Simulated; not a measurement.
**Energy ranking of Y2MgGe2 structures**

Level of theory: DFT PBE, scalar-relativistic, plane waves, PAW. Settings: cutoff 420 eV, Γ-centred meshes no coarser than 0.19 Å⁻¹ for metals and 0.3 Å⁻¹ for insulators (2π included), Gaussian smearing.

These are static lattice energies at zero pressure. The comparison covers the computed candidates alone. For metals, differences of a few meV/atom aren't resolved. No run is spin-polarised.

```json
{"#": "1", "started from": "database cell", "space group": "P4/mbm (No. 127)", "atoms": "10", "V (Å³/atom)": "22.6", "ΔE (meV/atom)": "0", "gap on mesh (eV)": "0.00"}
{"#": "2", "started from": "sites of a reported CaH2O2 cell, changed", "space group": "P-3m1 (No. 164)", "atoms": "5", "V (Å³/atom)": "25.1", "ΔE (meV/atom)": "200", "gap on mesh (eV)": "0.00"}
```

The lowest structure: Space group P4/mbm (No. 127), tetragonal, a = 7.288 Å, c = 4.246 Å. Y has 6 Ge at 2.95–3.08 Å, 4 Mg at 3.42 Å and 5 Y at 3.66–3.79 Å (next Y at 4.25 Å); Mg is coordinated by 4 Ge at 2.89 Å and 8 Y at 3.42 Å; Ge is coordinated by 1 Ge at 2.55 Å, 2 Mg at 2.89 Å and 6 Y at 2.95–3.08 Å. Its energy against the elements is -0.80 eV/atom. Energies over the elements count from the lowest elemental structures computed at the same level, with no empirical corrections.

```
Y Mg Ge
1.0
     7.28755    0.00000    0.00000
     0.00000    7.28755    0.00000
     0.00000    0.00000    4.24633
Y Mg Ge
4 2 4
Direct
  0.32265 0.17735 0.50000
  0.82265 0.32265 0.50000
  0.17735 0.67735 0.50000
  0.67735 0.82265 0.50000
  0.00000 0.00000 0.00000
  0.50000 0.50000 0.00000
  0.62353 0.12353 0.00000
  0.12353 0.37647 0.00000
  0.87647 0.62353 0.00000
  0.37647 0.87647 0.00000
```

The second: Space group P-3m1 (No. 164), trigonal, a = 4.942 Å, c = 5.936 Å. Around Y lie 5 Ge at 2.86–2.98 Å and 3 Mg at 3.28 Å; Mg has 6 Ge at 3.16 Å and 6 Y at 3.28 Å; Ge has 5 Y at 2.86–2.98 Å and 3 Mg at 3.16 Å.

Timing: 9 of the runs behind this (inputs of 2 to 10 atoms) needed 1.4 s to 3.5 min of wall time each (median 16 s), on one thread of various Arm Neoverse and Intel Xeon processors (where recorded). Launch command of the longest: `dft run input.yaml --threads 1 --pin off --max-ram 2560MiB --backend cpu --events-out ev --progress --plain --runs-dir out`. Some hosts were shared, and the program was a development build.
